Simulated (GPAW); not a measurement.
Runs of GPAW 26.7.0 on PtSe2 (Sudovikovite). Symmetry: P-3m1, No. 164, trigonal system. Conventional cell: a = 3.724 Å, b = 3.724 Å, c = 5.062 Å, α = 90.00°, β = 90.00°, γ = 120.00°. Pt (site symmetry -3m) has 6 Se at 2.49 Å as nearest neighbours. Se (site symmetry 3m) is surrounded by 3 Pt at 2.49 Å. 

```tsv
task	level	potentials or basis	U	cell	k mesh	cutoff (eV)	smearing	response ecut	kernel	over volumes	N frequencies	skip gamma	mesh quality	gap on the mesh (eV)	pressure (GPa)	largest force (eV/Å)
electron localisation function	optB88-vdW	GPAW PAW data sets (gpaw-data 1.2.1), pw	-	as given	4 × 4 × 3	510	fermi-dirac 0.01 eV	-	-	-	-	-	coarse	none	-	0.97
single point	TB-mBJ	GPAW PAW data sets for LDA (gpaw-data 1.2.1), pw	-	as given	6 × 6 × 4	600	fermi-dirac 0.05 eV	-	-	-	-	-	not flagged	none	-	-
relaxation of cell and atoms	SCAN	GPAW PAW data sets (gpaw-data 1.2.1), pw	-	relaxed to 10 GPa	6 × 6 × 4	600	fermi-dirac 0.05 eV	-	-	-	-	-	not flagged	none	10.0	-
single point	PBE+U	GPAW PAW data sets (gpaw-data 1.2.1), pw	Pt d U = 7 eV	as given	7 × 7 × 4	450	fermi-dirac 0.01 eV	-	-	-	-	-	not flagged	none	(a)	0.59
```

Alike in all rows: no spin polarisation.

**Question.** Fill in the values left out.

**Answer.** (a) 5.3.

Caveats: some runs use coarse meshes; the PAW data sets were made with another functional, which shifts forces and pressure a little (some runs); a model potential gives levels but no total energy (some runs); the real-space grid changes only in steps as the cell moves (some runs); the cutoff is short for stress and forces, so pressures can be off by a GPa or more (some runs); U without spin polarisation on a metal has little footing (some runs).

A k mesh can miss the band edges, and the runs leave out spin-orbit coupling on Pt, Se.

A gap of «none» marks a metal or a gap under the smearing width.

Cost: 4 timed runs behind this (inputs of 3 atoms) needed 5.5 s to 13 min of wall time each, on one thread of AMD EPYC 9R14 (Zen 4) or Intel Xeon Platinum 8488C (Sapphire Rapids). Among them: PBE+U single point, 14 s; TB-mBJ single point, 68 s; SCAN cell relaxation, 13 min. The times give a sense of scale, and aren't a controlled comparison. The hosts were shared with other jobs.
